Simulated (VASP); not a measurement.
A calculation with VASP 6.6.1 of MgAu (ASE script, Cartesian positions):

File run.py:

```python
from ase.calculators.vasp import Vasp
from ase.dft.bandgap import bandgap
from ase.io import read

atoms = read('MgAu.xyz')
calc = Vasp(
    directory='calc',
    xc='pbe',
    pp='PBE',
    setups='recommended',
    pp_version='54',
    prec='Accurate',
    encut=520,
    ediff=1e-07,
    ismear=0,
    sigma=0.1,
    lreal=False,
    lasph=True,
    nelm=80,
    algo='Fast',
    isif=2,
    lwave=False,
    lcharg=True,
    lelf=True,
    lvhar=True,
    kpts=[8, 8, 8],
    gamma=True,
    nbands=14,
)
atoms.calc = calc

print('energy (eV):', atoms.get_potential_energy())
print('free energy (eV):', atoms.get_potential_energy(force_consistent=True))
print('forces (eV/A):')
print(atoms.get_forces())
print('stress (eV/A^3, Voigt):', atoms.get_stress())
print('Fermi level (eV):', calc.get_fermi_level())
gap, top, bottom = bandgap(calc)
print('band gap (eV):', gap, 'from (spin, k, band)', top, 'to', bottom)
```

The input MgAu.xyz:

```xyz
2
Lattice="3.2590000000 0.0000000000 0.0000000000 0.0000000000 3.2590000000 0.0000000000 0.0000000000 0.0000000000 3.2590000000" Properties=species:S:1:pos:R:3 pbc="T T T"
Au     0.0000000000      0.0000000000      0.0000000000
Mg     1.6295000000      1.6295000000      1.6295000000
```

Potentials or basis: VASP PAW PBE potentials, release 54 (Au, Mg).

The run is started by

```sh
$ python run.py
```

Write the same calculation in another form: native input, structure from a POSCAR.

As run:

Contents of INCAR:

```
PREC = Accurate
ENCUT = 520
EDIFF = 1E-7
ISMEAR = 0
SIGMA = 0.1
LREAL = False
LASPH = True
NELM = 100
ALGO = Normal
ISIF = 2
LWAVE = False
LCHARG = False
GGA = PE
```

File KPOINTS:

```
Automatic mesh
0
Gamma
  8 8 8
```

File POSCAR:

```
MgAu
1.0
    3.2590000000      0.0000000000      0.0000000000
    0.0000000000      3.2590000000      0.0000000000
    0.0000000000      0.0000000000      3.2590000000
Au Mg
1 1
Cartesian
    0.0000000000      0.0000000000      0.0000000000
    1.6295000000      1.6295000000      1.6295000000
```

Potentials or basis: VASP PAW PBE potentials, release 54 (Au, Mg).

Command:

```console
$ cat potpaw_PBE.54/Au/POTCAR potpaw_PBE.54/Mg/POTCAR > POTCAR
$ mpirun -np 1 vasp_std > vasp.out
```

Both were run:

|  | ASE script, Cartesian positions | native input, structure from a POSCAR |
| --- | --- | --- |
| Pressure | 3.8 GPa | 3.8 GPa |
| Band gap on the k mesh | none (metal or under the smearing width) | none (metal or under the smearing width) |

Keys that steer only the numerical path or the files written may differ.

Run times: of two timed runs behind this (PBE single point; inputs of 2 atoms), the shorter took 4.6 s of wall time and the longer 9.7 s, on one MPI rank of AMD EPYC 9R45 (Zen 5). The hosts were shared with other jobs.
